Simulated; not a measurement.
# An interface of AlAs on GaAs

Aim: for GaAs, relax bulk AlAs, strain AlAs to the base's plane, then build the interface, and read its line-up and energy.

Method: DFT r2SCAN, scalar-relativistic, plane waves, PAW.

**What was measured.**

A printed reference work, data compilation reports, for a bulk crystal of AlAs at 291 K: lattice constant a 5.66139 Å.

How close the calculation comes is told below.

**1. The starting structure**

It takes space group F-43m (No. 216, cubic). The conventional cell has a = 5.666 Å, b = 5.666 Å, c = 5.666 Å, α = 90.00°, β = 90.00°, γ = 90.00°. Around Ga (site symmetry -43m) lie 4 As at 2.45 Å. Around As (site symmetry -43m) lie 4 Ga at 2.45 Å.

Structure file:

```cif
data_structure
_symmetry_space_group_name_H-M 'F-43m'
_symmetry_Int_Tables_number 216
_cell_length_a 5.6661
_cell_length_b 5.6661
_cell_length_c 5.6661
_cell_angle_alpha 90.000
_cell_angle_beta 90.000
_cell_angle_gamma 90.000
_cell_volume 181.91
loop_
_atom_site_label
_atom_site_type_symbol
_atom_site_symmetry_multiplicity
_atom_site_Wyckoff_symbol
_atom_site_fract_x
_atom_site_fract_y
_atom_site_fract_z
_atom_site_occupancy
Ga1 Ga 4 a 0.00000 0.00000 0.00000 1
As1 As 4 c 0.25000 0.25000 0.25000 1
```

It goes back to an entry of the Materials Project.

This cell was relaxed beforehand with the same method: volume 22.74 Å³/atom, gap on the mesh 0.96 eV.

**2. The second crystal, AlAs**

The structure is cubic, space group F-43m (No. 216). The conventional cell has a = 5.676 Å, b = 5.676 Å, c = 5.676 Å, α = 90.00°, β = 90.00°, γ = 90.00°. Al (site symmetry -43m) has 4 As at 2.46 Å as nearest neighbours. As (site symmetry -43m) is surrounded by 4 Al at 2.46 Å.

**3. Probe: one point at the start (AlAs)**

Contents of input.yaml:

```yaml
crystal:
  lattice:
    - [0.0, 2.8379008, 2.8379008]
    - [2.8379008, 0.0, 2.8379008]
    - [2.8379008, 2.8379008, 0.0]
  atoms:
    - { symbol: Al, position: [0.0, 0.0, 0.0] }
    - { symbol: As, position: [0.25, 0.25, 0.25] }
basis:
  ecutwfc: 500
kpoints:
  mp_grid: { grid: [6, 6, 6] }
hamiltonian:
  xc: r2scan
scf:
  occupations: { method: gaussian, width: 0.1 }
output:
  forces: true
  stress: true
  eigenvalues: true
```

Run with:

```console
> dft run input.yaml --threads 8 --pin off --max-ram 20480MiB --backend cpu --events-out ev --progress --plain --runs-dir out
```

Log, cut to the lines that bear on the results:

```text
[...]
SCF converged after 6 iterations
Free energy (F): -5406.235108 eV
[...]
E sigma→0 (E₀):  -5406.235108 eV
Fermi energy:    6.978998 eV
[...]
--- Forces (eV/Å), atoms counted from 1 ---
  atom   1  Al     0.00000000    -0.00000000     0.00000000
  atom   2  As    -0.00000000    -0.00000000     0.00000000
[...]
--- Stress (GPa, compression-positive) ---
        0.099902       0.000000      -0.000000
       -0.000000       0.099902       0.000000
       -0.000000       0.000000       0.099902
  P = ⅓ Tr σ = 0.0999 GPa (0.999 kbar)
--- Band table (eV; the first three rows and the last of 16) ---
  k-point 0: bands = ["-28.8792", "-28.8792", "-28.8792", "-28.8663", "-28.8663", "-6.1997", "6.0738", "6.0738", "6.0738", "8.7143", "10.7808", "10.7808", "10.7808"]
[...]
```

Wall time 1.7 s (8 threads of Intel Xeon at 2.70GHz, shared host); peak memory 0.47 GiB.

The probe gives pressure 0.1 GPa, largest force 0.00 eV/Å, gap on this mesh 1.81 eV. By this gap the next run takes a mesh of 8×8×8 and a smearing of 0.02 eV.

**4. Relaxing cell and atoms (AlAs)**

input.yaml, as its differences from that of step 3:

```diff
@@ -11,3 +11,3 @@
 kpoints:
-  mp_grid: { grid: [6, 6, 6] }
+  mp_grid: { grid: [8, 8, 8] }
 hamiltonian:
@@ -15,3 +15,3 @@
 scf:
-  occupations: { method: gaussian, width: 0.1 }
+  occupations: { method: gaussian, width: 0.02 }
 output:
@@ -20 +20,10 @@
   eigenvalues: true
+  write_density: true
+  write_potential: true
+  elf: true
+  volumetric_format: npy
+relax:
+  adjacent_minimum: "off"
+  f_tol: 0.005
+  max_steps: 80
+  cell: { stress_tol: 0.05 }
```

Run with:

```console
> dft run input.yaml --threads 8 --pin off --max-ram 20480MiB --backend cpu --events-out ev --progress --plain --runs-dir out
```

Log, cut to the lines that bear on the results:

```text
Warning: RAYON_NUM_THREADS=8 ignored (pool sized by the plan → 8); use --threads N
[...]
Pseudopotentials: kind: paw
Pseudopotential: Al, paw, valence charge 3, recommended cutoff 500 eV (meta_gga), Al.paw
Pseudopotential: As, paw, valence charge 15, recommended cutoff 500 eV (meta_gga), As.paw
Functional definition: r2SCAN
[...]
Crystal: 2 atoms, lattice volume = 45.711 Å³
[...]
  F+E_penalty+E_count = -5406.24346161 eV   max|allowed force component| = 4.199e-17 eV/Å   (the final SCF, on the basis selected at the relaxed cell)
  cell:  # Å, volume = 45.7586 Å³
    - [3.4552991598073216e-34, 2.838883489923209, 2.838883489923209]
    - [2.838883489923209, 3.453706856047042e-33, 2.838883489923209]
    - [2.838883489923209, 2.838883489923209, 3.006269499408398e-33]
  atoms:
    - { symbol: Al, position: [-4.33343729482111e-34, 3.6406528659590075e-34, 4.503098787603666e-34] }
    - { symbol: As, position: [0.25, 0.25, 0.25] }
```

It took 5.5 s on 8 threads of Intel Xeon at 2.70GHz, shared host; peak memory 0.53 GiB.

The steps of the relaxation:

```
step  energy from step 1 (eV/cell)  largest force component (eV/Å)  pressure (GPa)  volume (Å³)
   1                        0.0000                          0.0000            0.09        45.71
   2                        0.0000                          0.0000            0.01        45.76
   3                        0.0000                          0.0000            0.01        45.76
```

Step 1 is the start. Step 3 repeats the geometry before it on a plane-wave basis chosen anew for that cell, so its energy need not be comparable with the rows above.

Lengths and angles in the start's conventional setting:

|  | before | after | change |
| --- | --- | --- | --- |
| a (Å) | 5.676 | 5.678 | 0.0 % |
| b (Å) | 5.676 | 5.678 | 0.0 % |
| c (Å) | 5.676 | 5.678 | 0.0 % |
| volume (Å³/atom) | 22.86 | 22.88 | +0.1 % |
| shortest distance (Å) | 2.458 | 2.459 | 0.0 % |
| space group (0.01 Å) | F-43m | F-43m | same |

The run keeps the 24 symmetry operations of the start, so it could not have lowered the symmetry.

The maps below are laid out on this run's own conventional cell (a, b, c = 5.678, 5.678, 5.678 Å).

Density in a lattice plane of the grid's cell (edges 5.68 and 5.68 Å, at 0.000 of the third edge), which holds Al.

Values in e/Å³, 12 rows by 12 columns:
```
0.09 0.15 0.20 0.12 0.06 0.03 0.03 0.03 0.06 0.12 0.20 0.15
0.17 0.20 0.20 0.16 0.10 0.06 0.05 0.06 0.10 0.16 0.20 0.20
0.11 0.12 0.16 0.17 0.16 0.12 0.11 0.12 0.16 0.17 0.16 0.12
0.05 0.06 0.10 0.16 0.20 0.20 0.17 0.20 0.20 0.16 0.10 0.06
0.03 0.03 0.06 0.12 0.20 0.15 0.09 0.15 0.20 0.12 0.06 0.03
0.02 0.03 0.05 0.11 0.17 0.09 0.06 0.09 0.17 0.11 0.05 0.03
0.03 0.03 0.06 0.12 0.20 0.15 0.09 0.15 0.20 0.12 0.06 0.03
0.05 0.06 0.10 0.16 0.20 0.20 0.17 0.20 0.20 0.16 0.10 0.06
0.11 0.12 0.16 0.17 0.16 0.12 0.11 0.12 0.16 0.17 0.16 0.12
0.17 0.20 0.20 0.16 0.10 0.06 0.05 0.06 0.10 0.16 0.20 0.20
0.09 0.15 0.20 0.12 0.06 0.03 0.03 0.03 0.06 0.12 0.20 0.15
0.06 0.09 0.17 0.11 0.05 0.03 0.02 0.03 0.05 0.11 0.17 0.09
```
Columns run along the first of these edges and rows up along the second, over one cell in 12 and 12 even steps from the bottom left corner. Atoms in the plane (fractional): Al at (0.00, 0.00), Al at (0.50, 0.50).

ELF in the same plane.

Ten even steps from '0' (0.01) to '9' (0.72):
```
101466421000000012466410
015898642100000124689851
358999764310001346799985
457999876532123567899975
345788888754345788888754
123567899975457999876532
001346799985358999764310
000124689851015898642100
000012466410001466421000
000001344201110244310000
000012466410101466421000
000124689851015898642100
001346799985358999764310
123567899975457999876532
345788888754345788888754
457999876532123567899975
358999764310001346799985
015898642100000124689851
001466421000000012466410
110244310000000001344201
```
Columns run along the first of these edges and rows up along the second, over one cell in 24 and 20 even steps from the bottom left corner. Atoms in the plane (fractional): Al at (0.00, 0.00), Al at (0.50, 0.50).

Both are smooth fields of the valence electrons: close to the nuclei they are not physical.

The highest ELF values outside the cores: 0.93 on the Al–As line, 1.0 Å from Al.

**5. Variant: mp_grid.grid [12, 12, 12], mixing.algorithm msr1, mixing.beta 0.1, lower_state_search light**

Contents of input.yaml:

```yaml
crystal:
  lattice:
    - [0.0, 2.8388834899, 2.8388834899]
    - [2.8388834899, 0.0, 2.8388834899]
    - [2.8388834899, 2.8388834899, 0.0]
  atoms:
    - { symbol: Al, position: [0.0, 0.0, 0.0] }
    - { symbol: As, position: [0.25, 0.25, 0.25] }
basis:
  ecutwfc: 500
kpoints:
  mp_grid: { grid: [12, 12, 12] }
hamiltonian:
  xc: r2scan
scf:
  occupations: { method: gaussian, width: 0.02 }
  mixing: { algorithm: msr1, beta: 0.1 }
  lower_state_search: light
output:
  forces: true
  eigenvalues: true
  stress: true
```

Run with:

```console
> dft run input.yaml --threads 8 --pin off --max-ram 20480MiB --backend cpu --events-out ev --progress --plain --runs-dir out
```

Log:

```text
Warning: RAYON_NUM_THREADS=8 ignored (pool sized by the plan → 8); use --threads N
Engine: dft, x86_64-unknown-linux-gnu
[... 4 set-up lines as earlier in the session ...]
  parameter k0 = 0.174
  parameter k1 = 0.065
  parameter a1 = 4.9479
  exchange = r2scan_x(k0 = k0, k1 = k1, a1 = a1)
  correlation = r2scan_c
Crystal: 2 atoms, lattice volume = 45.759 Å³
Basis set: ecut = 500 eV, 1211 PW (Γ), exchange–correlation on 120×120×120 points (64 copies of the dense FFT grid, shifted against one another)
Bands: 13, of which v1, the nominal top of the filled ones, is band 9 counted from 1 (8 counted from 0)
Symmetry: 24 space group operations
Space group: F-43m (ITA 216), of the structure as read, at distance tolerance 3.6e-5 Å
k-points: 72 of 1728 (time reversal used)
Non-local potential: Al, projectors of the file, l = 0: 2, l = 1: 2, l = 2: 1
Non-local potential: As, projectors of the file, l = 0: 2, l = 1: 2, l = 2: 3, l = 3: 1
PAW form: soft (Blöchl's): semilocal exchange-correlation on the pseudo side does not see the compensation charge
PAW frozen core: Al, regenerated for the run's functional (the file was generated under x = pbe(κ = 0.804, μ = 0.2195149727645171), c = pbe(β = 0.06672455060314922))
PAW frozen core: As, regenerated for the run's functional (the file was generated under x = pbe(κ = 0.804, μ = 0.2195149727645171), c = pbe(β = 0.06672455060314922))
PAW one-centre angular grid: Al, 302 points (default); XC on 160 Gauss nodes
PAW one-centre angular grid: As, 590 points (default); XC on 160 Gauss nodes
Initial density: superposition of atomic densities (neutral atoms: chi_scale 0, normalization atom), corrected by the library's trained network
Initial wavefunctions: pseudopotential atomic-orbital guess
Functional: x = r2scan, c = r2scan; τ floored in thin density (d = 2e-4 eV/Å³)
SCF iter   1: F=—  HF=-5406.223938 eV  |F-HF|=—  |Δ(HF+E_count)|=         —  Δρ=3.10e-3  dr2=8.73e-3  dr2_τ=8.80e-3  ethr=1.77e-3  ⟨swp⟩=6.1  Hψ=5931  notcnv=0
preconditioner: auto → none  [insulator: Δε(μ)=1.810 eV  Ē_g=10.554 eV  σ=0.020 eV  W_gap=1.00  n_scr=14 (ndim 8)  ℏωp=15.5 eV  f_vac=0.007  D(μ)=0.00/eV (n_scr^D=0)  ε∞_Penn≈3.2]
SCF iter   2: F=—  HF=-5406.247668 eV  |F-HF|=—  |Δ(HF+E_count)|=   2.37e-2  Δρ=3.02e-3  dr2=7.86e-3  dr2_τ=1.46e-5  ethr=4.85e-5  ⟨swp⟩=2.3  Hψ=2117  notcnv=0
SCF iter   3: F=—  HF=-5406.244298 eV  |F-HF|=—  |Δ(HF+E_count)|=   3.37e-3  Δρ=1.19e-3  dr2=7.88e-4  dr2_τ=4.44e-5  ethr=4.37e-5  ⟨swp⟩=4.0  Hψ=2045  notcnv=0
SCF iter   4: F=—  HF=-5406.244552 eV  |F-HF|=—  |Δ(HF+E_count)|=   2.53e-4  Δρ=6.78e-4  dr2=2.36e-4  dr2_τ=2.77e-6  ethr=4.38e-6  ⟨swp⟩=2.4  Hψ=1449  notcnv=0
SCF iter   5: F=—  HF=-5406.244575 eV  |F-HF|=—  |Δ(HF+E_count)|=   2.34e-5  Δρ=1.12e-4  dr2=8.61e-6  dr2_τ=9.61e-8  ethr=1.31e-6  ⟨swp⟩=2.0  Hψ=1853  notcnv=0
SCF iter   6: F=—  HF=-5406.244577 eV  |F-HF|=—  |Δ(HF+E_count)|=   1.49e-6  Δρ=3.50e-5  dr2=6.60e-7  dr2_τ=1.95e-9  ethr=4.79e-8  ⟨swp⟩=2.0  Hψ=1209  notcnv=0
SCF iter   7: F=—  HF=-5406.244577 eV  |F-HF|=—  |Δ(HF+E_count)|=   1.38e-9  Δρ=1.89e-5  dr2=1.97e-7  dr2_τ=8.10e-10  ethr=5.56e-10  ⟨swp⟩=5.1  Hψ=4094  notcnv=0
SCF iter   8: F=-5406.244577 eV  HF=-5406.244577 eV  |F-HF|=2.64e-9  |Δ(HF+E_count)|=   5.28e-8  Δρ=4.63e-6  dr2=1.47e-8  dr2_τ=1.10e-10  ethr=5.56e-10  ⟨swp⟩=4.2  Hψ=3076  notcnv=0
SCF 1 converged in 8 iterations: F = -5406.244577 eV  dr2 = 1.47e-8
SCF converged after 8 iterations
Free energy (F): -5406.244577 eV
Harris-Foulkes:  -5406.244577 eV  (|F-HF|=2.64e-9)
Internal energy: -5406.244577 eV  (E = F + TS)
E sigma→0 (E₀):  -5406.244577 eV
Fermi energy:    6.965460 eV
--- Per-component energies (eV) ---
  E_band       = -278.716646
  E_kinetic    = 126.836475
  E_local      = -2122.675381  (includes V_loc(G=0)·N_el)
  E_nonlocal   = -660.211448
  E_hartree    = 1135.782596
  E_xc         = -111.230702
  E_vxc        = -115.690513  (∫ρ·V_xc dr)
  E_paw        = -2321.244531  (= ΣΔE_a)
  E_vpaw       = 215.915297  (= ΣTr[D̂ρ^β])
  E_aug_tail   = -0.000007  (compensation charges beyond the density's cutoff)
  E_vtau       = 5.547191  (kinetic-family band-sum trace: ∫τ·v_τ [+ j·A + Jᵃ·Aᵃ] dr)
  E_ewald      = -1451.984062
  E_core_change = -1.517516  (= ΣΔE_core)
  E_smearing   = -0.000000  (= −TS)
  E_closure    = 0.000000  (closes the sum)
  Σ components = -5406.244577   (vs F -5406.244577, Δ=0.00e0)
--- Forces (eV/Å), atoms counted from 1 ---
  atom   1  Al     0.00000000    -0.00000000     0.00000000
  atom   2  As    -0.00000000    -0.00000000    -0.00000000
  max |Σ_I F_I| component: 1.77e-16 eV/Å
--- Stress (GPa, compression-positive) ---
        0.006715      -0.000000      -0.000000
       -0.000000       0.006715       0.000000
       -0.000000       0.000000       0.006715
  P = ⅓ Tr σ = 0.0067 GPa (0.067 kbar)
--- Band table (eV; the first three rows and the last of 72) ---
  k-point 0: bands = ["-28.9021", "-28.9021", "-28.9021", "-28.8891", "-28.8891", "-6.2105", "6.0580", "6.0580", "6.0580", "8.6898", "10.7652", "10.7652", "10.7652"]
  k-point 1: bands = ["-28.9020", "-28.9020", "-28.9020", "-28.8891", "-28.8891", "-6.1395", "5.3188", "5.9810", "5.9810", "9.1696", "10.8982", "10.9073", "10.9073"]
  k-point 2: bands = ["-28.9020", "-28.9018", "-28.9018", "-28.8891", "-28.8891", "-5.9328", "3.9915", "5.7918", "5.7918", "9.3848", "11.2170", "11.2170", "11.7522"]
  k-point 71: bands = ["-28.9017", "-28.9012", "-28.8999", "-28.8893", "-28.8885", "-4.1468", "0.9165", "2.8282", "3.2115", "10.7809", "12.1940", "12.3365", "12.6173"]
```

Wall time 2.9 s (8 threads of Intel Xeon at 2.70GHz, shared host); peak memory 0.56 GiB.

```csv
run,ending,energy change,pressure (GPa),gap (eV),force (eV/Å),cycles,time
step 4,converged,0,0.0,1.81,0.00,-,5.5 s
variant,converged,-0.6 meV/atom,0.0,1.82,0.00,8,2.9 s
```


(Part 1 of 3 ends here.)
